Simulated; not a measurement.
## TiPt: from pressures at one cell to lattice constants

```xyz
2
Lattice="3.1920 0.0000 0.0000 0.0000 3.1920 0.0000 0.0000 0.0000 3.1920" Properties=species:S:1:pos:R:3 pbc="T T T"
Ti    1.5960    1.5960    1.5960
Pt    0.0000    0.0000    0.0000
```

The cell is COD entry 1523470, as deposited and not checked against the literature; nothing was relaxed.

No spin–orbit coupling, which matters for the heavy atoms here.

All-electron LAPW, scalar-relativistic.

The runs use a Γ-centred 10×10×10 k mesh, Fermi–Dirac smearing of 0.05 eV, basis error target 0.5 meV/atom, no spin polarisation.

With PBE, a Birch–Murnaghan fit over five volumes gives V0 = 16.08 Å³/atom, B0 = 183.4 GPa and B0′ = 4.57. At the listed cell (16.26 Å³/atom) the functionals give these pressures:

```json
{"functional": "PBE", "P (GPa)": "-1.95"}
{"functional": "LDA", "P (GPa)": "-13.34"}
{"functional": "PBEsol", "P (GPa)": "-8.78"}
{"functional": "r²SCAN", "P (GPa)": "-5.30"}
```

Problem. Taking the stiffness at this cell, B = B0 + B0′P = 174.4 GPa, to hold for all functionals, estimate each one's zero-pressure volume for this shape.

Solution. Murnaghan's form from the cell, V0 = V (1 − B0′P/B)^(−1/B0′), gives LDA 15.23, PBEsol 15.54, r²SCAN 15.81 Å³/atom, against 16.08 for PBE; in length, LDA -1.8 %, PBEsol -1.1 %, r²SCAN -0.6 % from PBE. Each functional's own stiffness differs, by 20 to 30 % at times, and the shifts of volume are uncertain by as much.

Problem. A second LDA run at V/V(cell) = 0.96 gives -6.41 GPa. Use both LDA points to improve its estimate.

Solution. The mean modulus over that step is −ΔP/Δln V = 170 GPa. A Murnaghan curve with the same B0′ through both points has B0 = 215 GPa and V0 = 15.12 Å³/atom, which replaces the first estimate of 15.23.

Problem. A second r²SCAN run at V/V(cell) = 0.96 gives 2.58 GPa. Use both r²SCAN points to improve its estimate.

Solution. The mean modulus over that step is −ΔP/Δln V = 193 GPa. A Murnaghan curve with the same B0′ through both points has B0 = 200 GPa and V0 = 15.81 Å³/atom, which confirms the first estimate of 15.81.

Time and hardware: 10 timed runs behind this (inputs of 2 atoms) took 13 to 37 s of wall time each (median 23 s), on one thread of Arm Neoverse V1 (where recorded). Launch command: `dft run input.yaml --threads 1 --pin off --max-ram 2048MiB --backend cpu --events-out ev --progress --plain --runs-dir out`. Some hosts were shared, and the program was a development build.
